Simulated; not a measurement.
# Run times of several calculations on ZnS with Sn replacing Zn

ZnS with Sn replacing Zn, neutral cell. Cell: 32 atoms, space group P3m1, a = 7.622 Å, b = 7.622 Å, c = 12.468 Å, α = 90.00°, β = 90.00°, γ = 120.00°.

All runs are DFT with the program on 1 thread of Arm Neoverse V1 (aarch64; 8 cores open to the job, memory cap 3.0 GiB, no GPU), a shared host.

**Question.** Rank the runs by wall time, shortest first.
A. single point at relaxed positions, r2SCAN, 500 eV, 3×3×2 k-points, smearing 0.01 eV
B. single point, PBE, 420 eV, 3×3×2 k-points, smearing 0.01 eV
C. relaxation of the ions, PBE, 420 eV, 3×3×2 k-points, smearing 0.01 eV

**Answer.** B (3.1 min, 1.3 GiB), A (4.6 min, 2.3 GiB), C (10 min, 1.4 GiB).
